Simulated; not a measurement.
## Pa under changes of volume

One of the cells (25.441 Å³/atom); the others are scaled copies at fixed shape and fractional positions:

```
Pa
1.0
    -1.97550    1.97550    1.62972
     1.97550   -1.97550    1.62972
     1.97550    1.97550   -1.62972
Pa
1
Direct
  0.00000 0.00000 0.00000
```

```yaml
Program: an electronic-structure code
Functional: LDA
Potentials_or_basis: built-in PAW
Cutoff: "420 eV (not typed: the program's choice for these potentials)"
k_mesh: 11 × 11 × 11
Occupations: methfessel-paxton, width 0.1 eV
Spin: no spin polarisation
```

```csv
volume (Å³/atom),energy over the lowest point (meV/atom),pressure (GPa)
23.944,0.00,-4.5
24.443,16.97,-6.4
24.942,39.58,-8.1
25.441,?,?
25.939,99.99,-11.2
26.438,136.93,-12.5
```

Q: What does the run at 25.441 Å³/atom give?

A: Energy over the lowest point 67.39 meV/atom; pressure -9.7 GPa.

Worked out: A Birch-Murnaghan fit of order 3 (a polynomial in V^(-2/3)) to the other rows has no minimum within the range. It gives 67.44 meV/atom at 25.441 Å³/atom, against the run's 67.39, and -dE/dV = -9.7 GPa, against -9.7.

Energies are extrapolated to zero smearing.

Caveats: the PAW data sets come from PBE, with cores solved anew for the run's functional, which leaves a small shift of forces and pressure.

Run times: 6 timed runs behind this (LDA single point) took 1.4 to 1.9 s of wall time each (median 1.4 s), on 2 threads of Arm Neoverse V1. Launch command: `dft run input.yaml --threads 2 --pin off --max-ram 5632MiB --backend cpu --events-out ev --progress --plain --runs-dir out`. The hosts were shared with other jobs. The program was a development build.
